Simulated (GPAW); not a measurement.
# HgSe (F-43m) in GPAW: notebook, part 2 of 2

GPAW 26.7.0.

**3. Band structure, GLLB-SC**

run.py

```python
import spglib
from ase import Atoms
from ase.dft.bandgap import bandgap
from ase.io import read, write
from gpaw import GPAW, PW

atoms = read('HgSe.cif')
cell, positions, numbers = spglib.find_primitive(
    (atoms.cell[:], atoms.get_scaled_positions(), atoms.numbers), symprec=1e-4)
atoms = Atoms(numbers, cell=cell, scaled_positions=positions, pbc=True)

calc = GPAW(mode=PW(600),
            xc='GLLBSC',
            kpts={'size': (6, 6, 6), 'gamma': True},
            occupations={'name': 'fermi-dirac', 'width': 0.05},
            nbands=18,
            convergence={'density': 1e-05, 'energy': 1e-05},
            maxiter=150,
            txt='gpaw.txt')
atoms.calc = calc
energy = atoms.get_potential_energy()
calc.write('gs.gpw')
write('result.traj', atoms)
print('Fermi level:', round(calc.get_fermi_level(), 4), 'eV')
print(f'Gap: {bandgap(calc)[0]:.4f} eV, direct: {bandgap(calc, direct=True)[0]:.4f} eV')

path = atoms.cell.bandpath('GXWKGLUWLK,UX', npoints=60, eps=1e-4)
bs_calc = calc.fixed_density(kpts=path, symmetry='off', nbands=30,
                             convergence={'bands': 'CBM+6.0', 'eigenstates': 1e-6}, txt='bands.txt')
bs = bs_calc.band_structure()
bs.write('bs.json')
print(f'Gap on the path: {bandgap(bs_calc)[0]:.4f} eV')

homo, lumo = bs_calc.get_homo_lumo()
response = calc.hamiltonian.xc.response
dxc_pot = response.calculate_discontinuity_potential(homo, lumo)
ks_gap, dxc = bs_calc.hamiltonian.xc.response.calculate_discontinuity(dxc_pot)
print(f'Kohn-Sham gap {ks_gap:.4f} eV, discontinuity {dxc:.4f} eV, gap {ks_gap + dxc:.4f} eV')
```

HgSe.cif

```cif
data_HgSe
_cell_length_a 6.07800000
_cell_length_b 6.07800000
_cell_length_c 6.07800000
_cell_angle_alpha 90.00000000
_cell_angle_beta 90.00000000
_cell_angle_gamma 90.00000000
_space_group_name_H-M_alt 'F-43m'
_space_group_name_Hall 'F -4 2 3'
_space_group_IT_number 216
loop_
_space_group_symop_operation_xyz
'x,y,z'
'y,-x,-z'
'-x,-y,z'
'-y,x,-z'
'x,-y,-z'
'y,x,z'
'-x,y,-z'
'-y,-x,z'
'z,x,y'
'-z,y,-x'
'z,-x,-y'
'-z,-y,x'
'-z,x,-y'
'z,y,x'
'-z,-x,y'
'z,-y,-x'
'y,z,x'
'-x,-z,y'
'-y,z,-x'
'x,-z,-y'
'-y,-z,x'
'x,z,y'
'y,-z,-x'
'-x,z,-y'
'x,y+1/2,z+1/2'
'y,-x+1/2,-z+1/2'
'-x,-y+1/2,z+1/2'
'-y,x+1/2,-z+1/2'
'x,-y+1/2,-z+1/2'
'y,x+1/2,z+1/2'
'-x,y+1/2,-z+1/2'
'-y,-x+1/2,z+1/2'
'z,x+1/2,y+1/2'
'-z,y+1/2,-x+1/2'
'z,-x+1/2,-y+1/2'
'-z,-y+1/2,x+1/2'
'-z,x+1/2,-y+1/2'
'z,y+1/2,x+1/2'
'-z,-x+1/2,y+1/2'
'z,-y+1/2,-x+1/2'
'y,z+1/2,x+1/2'
'-x,-z+1/2,y+1/2'
'-y,z+1/2,-x+1/2'
'x,-z+1/2,-y+1/2'
'-y,-z+1/2,x+1/2'
'x,z+1/2,y+1/2'
'y,-z+1/2,-x+1/2'
'-x,z+1/2,-y+1/2'
'x+1/2,y,z+1/2'
'y+1/2,-x,-z+1/2'
'-x+1/2,-y,z+1/2'
'-y+1/2,x,-z+1/2'
'x+1/2,-y,-z+1/2'
'y+1/2,x,z+1/2'
'-x+1/2,y,-z+1/2'
'-y+1/2,-x,z+1/2'
'z+1/2,x,y+1/2'
'-z+1/2,y,-x+1/2'
'z+1/2,-x,-y+1/2'
'-z+1/2,-y,x+1/2'
'-z+1/2,x,-y+1/2'
'z+1/2,y,x+1/2'
'-z+1/2,-x,y+1/2'
'z+1/2,-y,-x+1/2'
'y+1/2,z,x+1/2'
'-x+1/2,-z,y+1/2'
'-y+1/2,z,-x+1/2'
'x+1/2,-z,-y+1/2'
'-y+1/2,-z,x+1/2'
'x+1/2,z,y+1/2'
'y+1/2,-z,-x+1/2'
'-x+1/2,z,-y+1/2'
'x+1/2,y+1/2,z'
'y+1/2,-x+1/2,-z'
'-x+1/2,-y+1/2,z'
'-y+1/2,x+1/2,-z'
'x+1/2,-y+1/2,-z'
'y+1/2,x+1/2,z'
'-x+1/2,y+1/2,-z'
'-y+1/2,-x+1/2,z'
'z+1/2,x+1/2,y'
'-z+1/2,y+1/2,-x'
'z+1/2,-x+1/2,-y'
'-z+1/2,-y+1/2,x'
'-z+1/2,x+1/2,-y'
'z+1/2,y+1/2,x'
'-z+1/2,-x+1/2,y'
'z+1/2,-y+1/2,-x'
'y+1/2,z+1/2,x'
'-x+1/2,-z+1/2,y'
'-y+1/2,z+1/2,-x'
'x+1/2,-z+1/2,-y'
'-y+1/2,-z+1/2,x'
'x+1/2,z+1/2,y'
'y+1/2,-z+1/2,-x'
'-x+1/2,z+1/2,-y'
loop_
_atom_site_label
_atom_site_type_symbol
_atom_site_symmetry_multiplicity
_atom_site_Wyckoff_symbol
_atom_site_fract_x
_atom_site_fract_y
_atom_site_fract_z
_atom_site_occupancy
Hg1 Hg 4 a 0.0000000000 0.0000000000 0.0000000000 1
Se1 Se 4 c 0.2500000000 0.2500000000 0.2500000000 1
```

Potentials or basis: the program's PAW data sets (release 1.2.1) made for this functional, pw.

Command:

```
OMP_NUM_THREADS=1 python run.py
```

gpaw.txt:

```text
___ ___ ___ _ _ _
 |   |   |_  | | | |
 | | | | | . | | | |
 |__ |  _|___|_____|  26.7.0
 |___|_|

Input parameters:
  convergence: {density: 1e-05,
                energy: 1e-05}
  kpts: {gamma: True,
         size: (6, 6, 6)}
  maxiter: 150
  mode: {ecut: 600.0,
         name: pw}
  nbands: 18
  occupations: {name: fermi-dirac,
                width: 0.05}
  xc: GLLBSC

System changes: positions, numbers, cell, pbc, initial_charges, initial_magmoms

Initialize ...

species:
  Hg:
    name:    Mercury
    Z:       80.0
    valence: 18
    core:    62
    charge:  0.0  # [|e|]
    compensation charges:
      type: gauss
      rc: 0.41  # [Å]
      lmax: 2
    cutoffs:
      filter: 2.17  # [Å]
      core: 2.06  # [Å]
    projectors
    | kind |    occ | energy [eV] | rcut [Å] |
    |------|--------|-------------|----------|
    |   6s |  2.000 |      -9.684 |    1.307 |
    |   5p |  6.000 |     -69.468 |    1.291 |
[... 146 lines left out ...]
           periodic     x           y           z      points  spacing
  1. axis:    yes    0.000000    3.039000    3.039000    25     0.1404
  2. axis:    yes    3.039000    0.000000    3.039000    25     0.1404
  3. axis:    yes    3.039000    3.039000    0.000000    25     0.1404

  Lengths:   4.297795   4.297795   4.297795
  Angles:   60.000000  60.000000  60.000000

Effective grid spacing dv^(1/3) = 0.1532

iter:   1    -5.878828
iter:   2    -6.042640   -0.82  -1.34
iter:   3    -5.412671   -1.21  -1.26
iter:   4    -5.375289   -1.46  -1.49
iter:   5    -5.212459   -1.53  -1.41
iter:   6    -4.994569   -2.18  -1.89
iter:   7    -5.041237   -3.30  -1.82
iter:   8    -5.165165   -2.65  -1.81
iter:   9    -5.210457   -3.83  -2.42
iter:  10    -5.246375   -3.68  -2.42
iter:  11    -5.253224   -4.43  -2.72
iter:  12    -5.263114   -4.78  -3.31
iter:  13    -5.261907   -5.85  -4.11
iter:  14    -5.261974   -6.58  -4.07
iter:  15    -5.262132c  -6.91  -4.59
iter:  16    -5.261818   -8.03c -4.46
iter:  17    -5.261788   -8.84c -4.93
iter:  18    -5.261761c  -9.59c -5.27c

Converged after 18 iterations.

Dipole moment: (-3.307090, -3.307090, -3.307090) |e|*Ang

Energy contributions relative to reference atoms: (reference = -599071.528566)

Kinetic:       +110.557195
Potential:     -100.184549
External:        +0.000000
XC:             -13.223636
Entropy (-ST):   -0.001020
Local:           -2.410261
SIC:             +0.000000
--------------------------
Free energy:     -5.262271
Extrapolated:    -5.261761

GLLBSC response reference energy: 3.25776 eV (from HOMO)

Showing only first 2 kpts
 Kpt  Band  Eigenvalues  Occupancy
  0    10      3.25778    1.36478
  0    11      3.25778    1.36478
  0    12      3.25778    1.36478
  0    13      9.00077    0.00000

  1    10      2.61021    2.00000
  1    11      2.61021    2.00000
  1    12      4.96912    0.00000
  1    13      7.82206    0.00000

Fermi level: 3.29602

No gap
No difference between direct/indirect transitions
Writing to gs.gpw (mode='')
```

stdout:

```text
Fermi level: 3.296 eV
Gap: 0.0000 eV, direct: 0.0000 eV
Gap on the path: 0.0000 eV
Kohn-Sham gap 0.0000 eV, discontinuity 3.3882 eV, gap 3.3882 eV
```

bands.txt:

```text
___ ___ ___ _ _ _
 |   |   |_  | | | |
 | | | | | . | | | |
 |__ |  _|___|_____|  26.7.0
 |___|_|

Input parameters:
  convergence: {bands: CBM+6.0,
                eigenstates: 1e-06}
  gpts: [25 25 25]
  kpts: {cell: Cell([[0.0, 3.0390000000000006, 3.0390000000000006], [3.0390000000000006, 0.0, 3.0390000000000006], [3.0390000000000006, 3.0390000000000006, 0.0]]),
         kpts: [[0.      0.      0.     ]
 [0.0625  0.      0.0625 ]
 [0.125   0.      0.125  ]
 ...
[... 202 lines left out ...]

GLLBSC response reference energy: 3.25776 eV (from HOMO)

Showing only first 2 kpts
 Kpt  Band  Eigenvalues  Occupancy
  0    10      3.25777    1.36487
  0    11      3.25777    1.36487
  0    12      3.25777    1.36487
  0    13      9.00077    0.00000

  1    10      3.15079    1.89614
  1    11      3.15079    1.89614
  1    12      3.77998    0.00013
  1    13      8.73604    0.00000

Fermi level: 3.29602

No gap
No difference between direct/indirect transitions
```

What came out:

| Property | Result |
| --- | --- |
| Band gap along the path | none (metal or under the smearing width) |

Levels at the corners of the path, in eV from the Fermi level:
| point | band 9 | band 10 | band 11 | band 12 | band 13 | band 14 | band 15 | band 16 |
| --- | --- | --- | --- | --- | --- | --- | --- | --- |
| Γ | -7.08 | -0.60 | -0.04 | -0.04 | -0.04 | 5.70 | 5.70 | 5.70 |
| X | -6.66 | -5.09 | -2.23 | -2.23 | 2.94 | 3.35 | 8.79 | 10.09 |
| W | -6.45 | -5.19 | -2.61 | -2.40 | 3.76 | 5.43 | 6.41 | 7.75 |
| K | -6.52 | -5.16 | -2.80 | -1.83 | 3.13 | 4.77 | 8.27 | 8.45 |
| Γ | -7.08 | -0.60 | -0.04 | -0.04 | -0.04 | 5.70 | 5.70 | 5.70 |
| L | -6.74 | -5.33 | -0.97 | -0.97 | 1.37 | 6.47 | 6.47 | 7.37 |
| U | -6.52 | -5.16 | -2.80 | -1.83 | 3.13 | 4.77 | 8.27 | 8.45 |
| W | -6.45 | -5.19 | -2.61 | -2.40 | 3.76 | 5.43 | 6.41 | 7.75 |
| L | -6.74 | -5.33 | -0.97 | -0.97 | 1.37 | 6.47 | 6.47 | 7.37 |
| K | -6.52 | -5.16 | -2.80 | -1.83 | 3.13 | 4.77 | 8.27 | 8.45 |
| U | -6.52 | -5.16 | -2.80 | -1.83 | 3.13 | 4.77 | 8.27 | 8.45 |
| X | -6.66 | -5.09 | -2.23 | -2.23 | 2.94 | 3.35 | 8.79 | 10.09 |

Caveat: a model potential gives levels but no total energy; spin-orbit coupling is left out, which moves the levels of the heavy elements.

**4. Equation of state, M06-L**

run.py

```python
from ase.eos import EquationOfState
from ase.io import Trajectory, read
from ase.units import GPa
from gpaw import GPAW, PW

atoms = read('HgSe.xyz')

traj = Trajectory('eos.traj', 'w')
volumes, energies = [], []
for x in [0.94, 0.96, 0.98, 1.0, 1.02, 1.04, 1.06]:
    a = atoms.copy()
    a.set_cell(atoms.cell * x**(1 / 3), scale_atoms=True)
    calc = GPAW(mode=PW(600),
                xc='M06-L',
                kpts={'size': (6, 6, 6), 'gamma': True},
                occupations={'name': 'fermi-dirac', 'width': 0.05},
                nbands=18,
                convergence={'density': 1e-05, 'energy': 1e-05},
                maxiter=150,
                txt=f'eos-{x:.2f}.txt')
    a.calc = calc
    energies.append(a.get_potential_energy(force_consistent=True))
    volumes.append(a.get_volume())
    p = -a.get_stress()[:3].mean() / GPa
    calc.write(f'eos-{x:.2f}.gpw')
    traj.write(a)
    print(f'{x:.2f} {volumes[-1]:10.4f} A^3 {energies[-1]:14.6f} eV {p:9.3f} GPa', flush=True)

v0, e0, B = EquationOfState(volumes, energies, eos='birchmurnaghan').fit()
print(f'V0 = {v0:.4f} A^3, E0 = {e0:.6f} eV, B0 = {B / GPa:.2f} GPa')
```

HgSe.xyz

```xyz
2
Lattice="0.0000000000 3.0390000000 3.0390000000 3.0390000000 0.0000000000 3.0390000000 3.0390000000 3.0390000000 0.0000000000" Properties=species:S:1:pos:R:3 pbc="T T T"
Hg     0.0000000000      0.0000000000      0.0000000000
Se     4.5585000000      4.5585000000      4.5585000000
```

Potentials or basis: GPAW PAW data sets (gpaw-data 1.2.1), pw.

Command:

```
OMP_NUM_THREADS=1 python run.py
```

The run converged. Its results:

| Item | Value |
| --- | --- |
| Equilibrium volume | outside the volumes run |

Energy against volume, from the lowest point:
```csv
volume (Å³/atom),energy (meV/atom)
26.383,116.92
26.944,84.69
27.505,58.62
28.067,37.44
28.628,21.01
29.189,11.61
29.751,0.00
```

Caveat: the PAW data sets were made with another functional, which shifts forces and pressure a little.

**5. Equation of state, revPBE+D4**

run.py: that of step 4 with these lines changed.

```diff
@@ -1 +1,2 @@
+from ase.calculators.mixing import SumCalculator
 from ase.eos import EquationOfState
@@ -3,5 +4,6 @@
 from ase.units import GPa
+from dftd4.ase import DFTD4
 from gpaw import GPAW, PW
 
-atoms = read('HgSe.xyz')
+atoms = read('POSCAR')
 
@@ -13,3 +15,3 @@
     calc = GPAW(mode=PW(600),
-                xc='M06-L',
+                xc='revPBE',
                 kpts={'size': (6, 6, 6), 'gamma': True},
@@ -20,4 +22,4 @@
                 txt=f'eos-{x:.2f}.txt')
-    a.calc = calc
-    energies.append(a.get_potential_energy(force_consistent=True))
+    a.calc = SumCalculator([calc, DFTD4(method='revpbe')])
+    energies.append(a.get_potential_energy())
     volumes.append(a.get_volume())
```

POSCAR

```
HgSe
1.0
    0.0000000000      3.0390000000      3.0390000000
    3.0390000000      0.0000000000      3.0390000000
    3.0390000000      3.0390000000      0.0000000000
Hg Se
1 1
Direct
    0.0000000000      0.0000000000      0.0000000000
    0.7500000000      0.7500000000      0.7500000000
```

Potentials or basis: the program's PAW data sets (release 1.2.1) made for this functional, pw.

Command:

```
OMP_NUM_THREADS=1 python run.py
```

The run converged. Its results:

```yaml
Equilibrium_volume: 29.56 Å³/atom
Bulk_modulus: 47 GPa
Pressure_derivative_of_the_bulk_modulus: 5.1
```

Energy against volume, from the lowest point:
```csv
volume (Å³/atom),energy (meV/atom)
26.383,63.40
26.944,41.07
27.505,24.21
28.067,12.16
28.628,4.42
29.189,0.49
29.751,0.00
```

**6. How close it comes**

Step 5. A measured bulk modulus of HgSe is 51.6 GPa (quoted in “The pseudo-binary mercury chalcogenide alloy HgSe0.7S0.3 at high pressure: a mechanism of the zinc blende/cinnabar reconstructive phase transition”, 2002, arxiv:cond-mat/0209548); the calculated 47 GPa misses it by -8.0 %. The fit is for a static lattice scaled at fixed shape and fixed fractional positions.
